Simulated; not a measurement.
SiRu: the effect of functional

Crystal: SiRu.

```
Ru Si
1.0
     2.95450    0.00000    0.00000
     0.00000    2.95450    0.00000
     0.00000    0.00000    2.95450
Ru Si
1 1
Cartesian
  0.0000 0.0000 0.0000
  1.4772 1.4772 1.4772
```

The cell comes from a database or a generator and needn't be the stable form of this composition.

The cell isn't the ideal one: volume scaled by 1.04.

Alike in all runs:

- Program: an electronic-structure code
- Task: single point
- Potentials or basis: all-electron LAPW, scalar-relativistic
- Cutoff: 242 eV (chosen from the basis error)
- Basis error allowed: 0.001 eV/atom
- k mesh: 9 × 9 × 9
- Occupations: fermi-dirac, width 0.05 eV
- Spin: no spin polarisation

Task: One run gave: pressure -15.5 GPa. Which functional did it use?
A. r2SCAN
B. PBEsol
C. LDA

Result: C.

```tsv
functional	pressure (GPa)
LDA	-15.5
PBEsol	-11.2
r2SCAN	-10.2
```

Time and hardware: 3 timed runs behind this (inputs of 2 atoms) took 17 to 25 s of wall time each, on one thread of Intel Xeon at 2.5 GHz (Skylake/Cascade Lake). The hosts were shared, and the program was a development build.
